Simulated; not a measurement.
**What FeSi2 must beat in the Fe–Si system**

All numbers below come from DFT PBE, scalar-relativistic, plane waves, PAW. Settings: cutoff 420 eV, Γ-centred meshes spaced at most about 0.3 Å⁻¹, and about 0.25 Å⁻¹ or finer for metals (2π included), Gaussian smearing. Spin is collinear in cells that carry moments; the others ran without spin or lost their moments.

Formation energies are uncorrected and refer to the elements' standard structures at the same level.

All energies are static (0 K, no zero-point motion). The magnetic state reached may not be the lowest.

The table holds the lowest structure computed at each composition within 0.1 eV/atom of the hull, and the phase in question; other known phases may be missing.

```
 phase                     form                          source   x(Si)  ΔE_f (eV/atom)
    Fe                  element                               -  0.0000          -0.002
 Fe3Si  BiF3 (D0_3) type, Fm-3m                             COD  0.2500          -0.316
 Fe2Si                    P-3m1                             COD  0.3333          -0.378
Fe5Si3                 P6_3/mcm                             COD  0.3750          -0.378
  FeSi   FeSi (B20) type, P2_13                             COD  0.5000          -0.511
 FeSi2                     Cmce  Materials Project, matches COD  0.6667               ?
    Si                  element                               -  1.0000          -0.001
```

The lowest database cells of Fe (-0.002) and Si (-0.001) lie slightly below the reference, hence the non-zero entries.

Q: Below what formation energy would FeSi2 be stable against the other rows?

A: The lowest mixture at x = 0.6667 joins FeSi (x = 0.5000) and Si (x = 1.0000). The lever rule gives a share t = (0.6667 − 0.5000)/(1.0000 − 0.5000) = 0.333 of the atoms in Si, so the tie line stands at -0.511 + 0.333 × (-0.001 − (-0.511)) = -0.341 eV/atom.

Q: What does the calculation give, and what follows?

A: The cell (Cmce; a = 9.873 Å, b = 7.770 Å, c = 7.817 Å) has -0.444 eV/atom, 103 meV/atom below the line. So it is stable against the phases computed.
